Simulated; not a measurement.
**MoS2 with Te replacing S — gradients around a point defect**

Defect: Te replacing S, neutral cell, 54 atoms; a supercell of MoS2 (space group P6_3/mmc) built from an entry of the Crystallography Open Database (COD), with the ions relaxed around the defect (PBE).

Space group P3m1 (No. 156); a = 9.4200, c = 12.5300 Å, γ = 120.00°.

| site | Wyckoff | site symmetry | x | y | z |
| --- | --- | --- | --- | --- | --- |
| Mo1 | 1a | 3m. | 0.0000 | 0.0000 | 0.2484 |
| Mo2 | 6e | 1 | 0.9998 | 0.3335 | 0.2479 |
| Mo6 | 1b | 3m. | 0.3333 | 0.6667 | 0.2481 |
| Mo8 | 1c | 3m. | 0.6667 | 0.3333 | 0.2482 |
| Mo10 | 3d | .m. | 0.1132 | 0.8868 | 0.7525 |
| Mo12 | 3d | .m. | 0.1112 | 0.5556 | 0.7543 |
| Mo14 | 3d | .m. | 0.4448 | 0.2224 | 0.7531 |
| Te | 1a | 3m. | 0.0000 | 0.0000 | 0.5959 |
| S20 | 6e | 1 | 0.0000 | 0.3361 | 0.6276 |
| S24 | 1b | 3m. | 0.3333 | 0.6667 | 0.6287 |
| S26 | 1c | 3m. | 0.6667 | 0.3333 | 0.6275 |
| S28 | 3d | .m. | 0.1110 | 0.8890 | 0.1226 |
| S30 | 3d | .m. | 0.1112 | 0.5556 | 0.1224 |
| S32 | 3d | .m. | 0.4447 | 0.2224 | 0.1225 |
| S37 | 1a | 3m. | 0.0000 | 0.0000 | 0.8738 |
| S38 | 6e | 1 | 0.9994 | 0.3328 | 0.8791 |
| S42 | 1b | 3m. | 0.3333 | 0.6667 | 0.8799 |
| S44 | 1c | 3m. | 0.6667 | 0.3333 | 0.8787 |
| S46 | 3d | .m. | 0.1119 | 0.8881 | 0.3730 |
| S48 | 3d | .m. | 0.1111 | 0.5555 | 0.3736 |
| S50 | 3d | .m. | 0.4446 | 0.2223 | 0.3738 |

One atom of each set is listed.

Computed with an electronic-structure code: DFT, PBE, plane waves and PAW (field gradients read without the response of the frozen cores, which leaves them typically 4 to 6 % off), scalar-relativistic, 420 eV cutoff, Γ-centred 3×3×2 k-points, Fermi–Dirac smearing 0.01 eV.

Conventions: |V_zz| ≥ |V_yy| ≥ |V_xx|, η = (V_xx − V_yy)/V_zz, C_Q = eQV_zz/h.

Moments used: Q(95Mo) = -22.00 mb; Q(33S) = -69.40 mb. A dash for C_Q marks nuclei without such a moment.

Problem. List the sites by distance from the defect with their parameters.

Solution. The run is not spin-polarised.

| site | atoms alike | distance (Å) | V_zz (10²¹ V/m²) | η | C_Q (MHz) |
| --- | --- | --- | --- | --- | --- |
| Te | 1 | 0.00 | -11.76 | 0.00 | – |
| Mo10 | 3 | 2.69 | -6.39 | 0.10 | 3.40 |
| S20 | 6 | 3.19 | -5.35 | 0.18 | 8.97 |
| S46 | 3 | 3.34 | -4.68 | 0.04 | 7.85 |
| S37 | 1 | 3.48 | -5.45 | 0.00 | 9.14 |
| Mo14 | 3 | 4.13 | -7.01 | 0.09 | 3.73 |
| Mo1 | 1 | 4.35 | -7.24 | 0.00 | 3.85 |
| S50 | 3 | 4.57 | -5.15 | 0.04 | 8.63 |
| S38 | 6 | 4.74 | -4.87 | 0.12 | 8.17 |
| Mo6 | 1 | 6.97 | -7.32 | 0.00 | 3.89 |
| S30 | 3 | 7.63 | -5.11 | 0.02 | 8.57 |

The nearest sites are listed, then the nearest (where missing) and the farthest of each element: 11 of 21 sites, with |V_zz| up to 7.30 on the others.

In the pure host the sites of Mo and S aren't cubic and carry a gradient already, which isn't given here, so their values aren't the defect's effect alone.

Away from the defect V_zz changes steadily on Mo from -6.39 at 2.69 Å to -7.32 at 6.97 Å.

The impurity has 3 Mo at 2.69 Å.

The defect repeats with the cell of 54 atoms, so it feels its images. Mo6 and S30 lie about as near to a second image as to the first, so V_zz and η there (zeros too) aren't those beside a lone defect. The relaxation keeps the site symmetry 3m of the start, so the impurity can move only along its axis; a start off the site could end lower. Without spin–orbit coupling the gradients at and beside Te can be off by some per cent, at some sites by more.

The relaxation (7 steps) took 3.9 min of wall time (15 min of CPU time) and 6.2 GiB at its peak, on 4 threads of Intel Xeon Platinum 8375C CPU @ 2.90GHz (Ice Lake) (x86_64; 16 cores open to the job, memory cap 8.0 GiB, no GPU), a shared host with a load of 0.3 a core.
